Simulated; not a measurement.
## How much do the gradients of Au depend on the method?

Cell: a COD entry, whose atoms a relaxation with PBE at fixed cell left in place.

```
Au
1.0
     2.90000    0.00000    0.00000
    -1.45000    2.51147    0.00000
     0.00000    0.00000    4.88000
Au
2
Direct
  0.33333 0.66667 0.75000
  0.66667 0.33333 0.25000
```

Atom numbers follow the list; atoms alike are taken as one site, whose name carries the number of the first.

First run. Level of theory: DFT, PBE, plane waves and PAW, scalar-relativistic, 420 eV cutoff, Γ-centred 18×18×10 k-points, Fermi–Dirac smearing 0.05 eV.

```
site  atom  V_zz (10²¹ V/m²)     η
  Au     1              1.14  0.00
```

Second run. The same atoms and settings, except that the functional is PBEsol.

(1) What does the second run give?

## Answers

(1) 

```csv
site,atom,V_zz,η,change of V_zz
Au,1,1.15,0.00,+0.01
```

No V_zz moves by more than 0.02.

With no gap above 0.1 eV, as in a metal, the gradients can converge slowly in k. Spin–orbit coupling is left out, which by the program's warning shifts gradients at and beside heavy atoms such as Au by some per cent, and by up to a factor of two.
For the second run: At this cell the PBEsol pressure is -6 GPa, so with PBEsol the cell would shrink if it were relaxed.

Of two timed runs behind this (inputs of 2 atoms), the shorter took 12 s of wall time and the longer 13 s, on one thread of Arm Neoverse V1. Launch command: `dft run input.yaml --threads 1 --pin off --max-ram 3072MiB --backend cpu --events-out ev --progress --plain --runs-dir out`. The hosts were shared, and the program was a development build.
